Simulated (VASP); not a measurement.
A run of VASP 6.6.1:

Contents of run.py:

```python
from ase.calculators.vasp import Vasp
from ase.dft.dos import DOS
from ase.io import read

atoms = read('Ta2C.xyz')
calc = Vasp(
    directory='calc',
    xc='revpbe',
    pp='PBE',
    setups='minimal',
    prec='Accurate',
    encut=500,
    ediff=1e-08,
    ismear=1,
    sigma=0.1,
    lreal=False,
    lasph=True,
    nelm=80,
    algo='Normal',
    isif=2,
    lwave=False,
    lcharg=False,
    lorbit=11,
    lsorbit=True,
    gga_compat=False,
    lmaxmix=4,
    ivdw=1,
    amix=0.2,
    bmix=0.0001,
    amix_mag=0.8,
    bmix_mag=0.0001,
    kpts=[7, 7, 5],
    gamma=True,
    nbands=27,
)
atoms.calc = calc

print('energy (eV):', atoms.get_potential_energy())
print('free energy (eV):', atoms.get_potential_energy(force_consistent=True))
print('forces (eV/A):')
print(atoms.get_forces())
print('stress (eV/A^3, Voigt):', atoms.get_stress())
print('Fermi level (eV):', calc.get_fermi_level())
dos = DOS(calc, width=0.2, window=(-10, 10), npts=301)
print('E - E_F (eV), DOS (1/eV)')
for e, g in zip(dos.get_energies(), dos.get_dos()):
    print(f'{e:8.3f} {g:10.4f}')
```

Contents of Ta2C.xyz:

```xyz
3
Lattice="3.1561420000 0.0115550000 0.0212830000 -1.5680640000 2.6263410000 -0.0410010000 0.0338940000 -0.0558300000 4.9752530000" Properties=species:S:1:pos:R:3 pbc="T T T"
Ta     1.6067590399      0.8413900515      3.7219611581
Ta     0.0152129601      1.7406759485      1.2335738419
C      0.0000000000      0.0000000000      0.0000000000
```

Potentials or basis: VASP PAW PBE potentials, release 64 (Ta, C).

Command:

```console
$ python run.py
```

Hardware: 1 thread of Intel(R) Xeon(R) 6975P-C (Granite Rapids), on a shared host.

How long does it take, and how much memory?

Run time: 2.2 min on 1 thread of Intel(R) Xeon(R) 6975P-C (Granite Rapids), with other jobs on the host, peak memory 0.36 GiB. Counts: scf iterations 18, k points 123.
